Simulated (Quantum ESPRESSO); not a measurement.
# CSO (Cm) in Quantum ESPRESSO: further runs, part 2 of 2

Quantum ESPRESSO 7.5.

### Step 7. Single point, r2SCAN, 27.09 Å³/atom

pw.in

```
&CONTROL
  calculation = 'scf'
  prefix = 'pwscf'
  outdir = './tmp'
  pseudo_dir = './pseudo'
  tstress = .true.
  disk_io = 'nowf'
/
&SYSTEM
  ibrav = 0
  nat = 3
  ntyp = 3
  ecutwfc = 88
  nbnd = 14
  input_dft = 'r2scan'
  occupations = 'smearing'
  smearing = 'fd'
  degauss = 0.00367493
  nosym = .true.
  nr1 = 60
  nr2 = 60
  nr3 = 60
/
&ELECTRONS
  conv_thr = 1d-08
  electron_maxstep = 120
  mixing_beta = 0.5
/
ATOMIC_SPECIES
S     32.0600 S_ONCV_PBE-1.2.upf
O     15.9990 O_ONCV_PBE-1.2.upf
C     12.0110 C_ONCV_PBE-1.2.upf
CELL_PARAMETERS angstrom
   2.6349398721   -3.6756014879    0.0000000000
   2.6349398721    3.6756014879    0.0000000000
  -0.9432412734    0.0000000000    4.1961242895
ATOMIC_POSITIONS crystal
S      0.3116820000    0.3116820000    0.9985050000
O      0.7837420000    0.7837420000    0.4364290000
C      0.5803870000    0.5803870000    0.2483450000
K_POINTS automatic
4 4 4 0 0 0
```

Command:

```console
> OMP_NUM_THREADS=1 mpirun -n 2 pw.x -nk 2 -in pw.in > pw.out
```

The run converged. Its results:

```yaml
Free_energy: -867.4043 eV
Pressure: -3.9 GPa
Band_gap_on_the_k_mesh: 5.29 eV, indirect (least direct gap 5.38 eV)
```

Caveat: the potentials were made for another functional, which shifts forces and pressure.

### Step 8. Single point, r2SCAN, 27.61 Å³/atom

pw.in: that of step 7 with these lines changed.

```diff
@@ -33,5 +33,5 @@
 CELL_PARAMETERS angstrom
-   2.6349398721   -3.6756014879    0.0000000000
-   2.6349398721    3.6756014879    0.0000000000
-  -0.9432412734    0.0000000000    4.1961242895
+   2.6517233811   -3.6990135936    0.0000000000
+   2.6517233811    3.6990135936    0.0000000000
+  -0.9492493415    0.0000000000    4.2228519164
 ATOMIC_POSITIONS crystal
```

Command:

```console
> OMP_NUM_THREADS=1 mpirun -n 2 pw.x -nk 2 -in pw.in > pw.out
```

It converged, with:

```yaml
Free_energy: -867.3623 eV
Pressure: -4.8 GPa
Band_gap_on_the_k_mesh: 5.24 eV, indirect (least direct gap 5.32 eV)
```

Caveat: the potentials were made for another functional, which shifts forces and pressure.

### Step 9. Equation of state, r2SCAN

Potentials or basis: SG15 PBE 1.2.

No new run: the results of the series are fitted here.

What came out:

* Equilibrium volume: 25.33 Å³/atom
* Bulk modulus at fixed shape and positions: 65 GPa
* Pressure derivative of the bulk modulus: 3.9

Energy against volume, from the lowest point:
| volume (Å³/atom) | energy (meV/atom) |
| --- | --- |
| 24.488 | 5.78 |
| 25.009 | 0.57 |
| 25.530 | 0.00 |
| 26.051 | 3.64 |
| 26.572 | 11.08 |
| 27.093 | 21.97 |
| 27.614 | 35.97 |

Caveat: the k mesh is coarse (spacing up to 0.38 Å⁻¹), so the values aren't converged; the potentials were made for another functional, which shifts forces and pressure; the cell was scaled at fixed shape and fractional positions, which overstates the stiffness of a crystal with free parameters, most of all of layers and chains.

### Step 10. Band structure, r2SCAN

pw.in

```
&CONTROL
  calculation = 'scf'
  prefix = 'pwscf'
  outdir = './tmp'
  pseudo_dir = './pseudo'
  tprnfor = .true.
  tstress = .true.
  disk_io = 'low'
/
&SYSTEM
  ibrav = 0
  celldm(1) = 8
  nat = 3
  ntyp = 3
  ecutwfc = 88
  nbnd = 14
  input_dft = 'r2scan'
  occupations = 'smearing'
  smearing = 'fd'
  degauss = 0.00367493
  nosym = .true.
/
&ELECTRONS
  conv_thr = 1d-08
  electron_maxstep = 120
  mixing_beta = 0.5
/
ATOMIC_SPECIES
S     32.0600 S_ONCV_PBE-1.2.upf
O     15.9990 O_ONCV_PBE-1.2.upf
C     12.0110 C_ONCV_PBE-1.2.upf
CELL_PARAMETERS alat
  0.6143301209915  -0.8569579635264   0.0000000000000
  0.6143301209915   0.8569579635264   0.0000000000000
 -0.2199145155957   0.0000000000000   0.9783166476814
ATOMIC_POSITIONS crystal
S      0.3116820000    0.3116820000    0.9985050000
O      0.7837420000    0.7837420000    0.4364290000
C      0.5803870000    0.5803870000    0.2483450000
K_POINTS automatic
7 7 7 0 0 0
```

bands.in

```
&CONTROL
  calculation = 'bands'
  prefix = 'pwscf'
  outdir = './tmp'
  pseudo_dir = './pseudo'
  disk_io = 'low'
  verbosity = 'high'
/
&SYSTEM
  ibrav = 0
  celldm(1) = 8
  nat = 3
  ntyp = 3
  ecutwfc = 88
  nbnd = 14
  input_dft = 'r2scan'
  occupations = 'smearing'
  smearing = 'fd'
  degauss = 0.00367493
  nosym = .true.
/
&ELECTRONS
  conv_thr = 1d-08
  electron_maxstep = 120
  mixing_beta = 0.5
  diago_full_acc = .true.
  startingwfc = 'random'
/
ATOMIC_SPECIES
S     32.0600 S_ONCV_PBE-1.2.upf
O     15.9990 O_ONCV_PBE-1.2.upf
C     12.0110 C_ONCV_PBE-1.2.upf
CELL_PARAMETERS alat
  0.6143301209915  -0.8569579635264   0.0000000000000
  0.6143301209915   0.8569579635264   0.0000000000000
 -0.2199145155957   0.0000000000000   0.9783166476814
ATOMIC_POSITIONS crystal
S      0.3116820000    0.3116820000    0.9985050000
O      0.7837420000    0.7837420000    0.4364290000
C      0.5803870000    0.5803870000    0.2483450000
K_POINTS crystal
60
 0.0000000000  0.0000000000  0.0000000000 1
 0.0540681092  0.0540681092 -0.0779987721 1
 0.1081362183  0.1081362183 -0.1559975443 1
 0.1622043275  0.1622043275 -0.2339963164 1
 0.2162724367  0.2162724367 -0.3119950885 1
 0.2703405458  0.2703405458 -0.3899938607 1
 0.3244086550  0.3244086550 -0.4679926328 1
 0.3784767642  0.3784767642 -0.5459914049 1
 0.4364218653  0.4364218653 -0.4772406493 1
 0.4235451762  0.4235451762 -0.3814074839 1
 0.4106684870  0.4106684870 -0.2855743184 1
 0.3977917979  0.3977917979 -0.1897411530 1
 0.3849151088  0.3849151088 -0.0939079876 1
 0.3720384196  0.3720384196  0.0019251778 1
 0.3591617305  0.3591617305  0.0977583432 1
 0.3462850413  0.3462850413  0.1935915086 1
 0.3334083522  0.3334083522  0.2894246740 1
 0.3205316631  0.3205316631  0.3852578394 1
 0.2564253305  0.2564253305  0.4082062715 1
 0.1923189978  0.1923189978  0.4311547036 1
 0.1282126652  0.1282126652  0.4541031358 1
 0.0641063326  0.0641063326  0.4770515679 1
 0.0000000000  0.0000000000  0.5000000000 1
 0.0833333333 -0.0833333333  0.5000000000 1
 0.1666666667 -0.1666666667  0.5000000000 1
 0.2500000000 -0.2500000000  0.5000000000 1
 0.3333333333 -0.3333333333  0.5000000000 1
 0.4166666667 -0.4166666667  0.5000000000 1
 0.5000000000 -0.5000000000  0.5000000000 1
 0.5635781347 -0.4364218653  0.4772406493 1
 0.6794683369 -0.3205316631 -0.3852578394 1
 0.6215232358 -0.3784767642 -0.4540085951 1
 0.5972185887 -0.4027814113 -0.3632068760 1
 0.5729139415 -0.4270860585 -0.2724051570 1
 0.5486092943 -0.4513907057 -0.1816034380 1
 0.5243046472 -0.4756953528 -0.0908017190 1
 0.5000000000 -0.5000000000  0.0000000000 1
 0.4285714286 -0.4285714286  0.0000000000 1
 0.3571428571 -0.3571428571  0.0000000000 1
 0.2857142857 -0.2857142857  0.0000000000 1
 0.2142857143 -0.2142857143  0.0000000000 1
 0.1428571429 -0.1428571429  0.0000000000 1
 0.0714285714 -0.0714285714  0.0000000000 1
 0.0000000000  0.0000000000  0.0000000000 1
 0.0555555556  0.0000000000 -0.0555555556 1
 0.1111111111  0.0000000000 -0.1111111111 1
 0.1666666667  0.0000000000 -0.1666666667 1
 0.2222222222  0.0000000000 -0.2222222222 1
 0.2777777778  0.0000000000 -0.2777777778 1
 0.3333333333  0.0000000000 -0.3333333333 1
 0.3888888889  0.0000000000 -0.3888888889 1
 0.4444444444  0.0000000000 -0.4444444444 1
 0.5000000000  0.0000000000 -0.5000000000 1
 0.5000000000  0.0000000000  0.0000000000 1
 0.4166666667  0.0000000000  0.0000000000 1
 0.3333333333  0.0000000000  0.0000000000 1
 0.2500000000  0.0000000000  0.0000000000 1
 0.1666666667  0.0000000000  0.0000000000 1
 0.0833333333  0.0000000000  0.0000000000 1
 0.0000000000  0.0000000000  0.0000000000 1
```

Command:

```console
> OMP_NUM_THREADS=1 mpirun -n 2 pw.x -nk 2 -in pw.in > pw.out
> OMP_NUM_THREADS=1 mpirun -n 2 pw.x -nk 2 -in bands.in > bands.out
```

The run converged. Its results:

* Free energy: -867.4599 eV
* Pressure: -1.7 GPa
* Largest force: 1.857 eV/Å
* Band gap on the k mesh: 5.41 eV, indirect (least direct gap 5.49 eV)
* Band gap along the path: 5.40 eV, indirect (least direct gap 5.48 eV)

Forces on the atoms (eV/Å):
```
S    0.107  0.000  0.095
O   -1.402  0.000 -1.218
C    1.295  0.000  1.123
```

Stress tensor (GPa, compression positive):
```
-2.58  0.00 -2.27
 0.00 -0.43  0.00
-2.27  0.00 -2.23
```

Levels at the corners of the path, in eV from the valence-band top:
```tsv
point	band 4	band 5	band 6	band 7	band 8	band 9	band 10	band 11	band 12	band 13
Γ	-4.29	-4.22	-4.21	-0.18	-0.07	5.44	5.45	6.15	9.03	12.09
Y	-4.62	-4.51	-4.44	-0.34	-0.31	5.81	5.97	7.89	9.79	10.82
F	-4.77	-4.53	-4.51	-0.47	-0.44	6.06	6.21	8.27	9.76	10.76
H	-4.62	-4.50	-4.31	-0.21	-0.13	5.61	5.74	7.67	9.84	10.80
Z	-4.96	-4.37	-4.27	-0.51	-0.02	5.69	6.15	8.54	9.12	9.95
I	-4.83	-4.54	-4.48	-0.53	-0.46	6.11	6.27	8.34	9.72	10.86
F1	-4.77	-4.53	-4.51	-0.47	-0.44	6.06	6.21	8.27	9.76	10.76
H1	-4.62	-4.50	-4.31	-0.21	-0.13	5.61	5.74	7.67	9.84	10.80
Y1	-4.62	-4.51	-4.44	-0.34	-0.31	5.81	5.97	7.89	9.79	10.82
X	-4.67	-4.28	-4.23	-0.22	-0.18	5.41	5.73	7.59	9.82	10.60
Γ	-4.29	-4.22	-4.21	-0.18	-0.07	5.44	5.45	6.15	9.03	12.09
N	-4.71	-4.39	-4.31	-0.17	-0.07	5.48	5.78	7.66	9.25	11.44
M	-4.94	-4.40	-4.27	-0.41	0.00	5.60	5.96	8.61	9.15	10.00
Γ	-4.29	-4.22	-4.21	-0.18	-0.07	5.44	5.45	6.15	9.03	12.09
```

Caveat: the potentials were made for another functional, which shifts forces and pressure. r2SCAN opens gaps a little over a GGA but as a rule still falls short of measured ones.
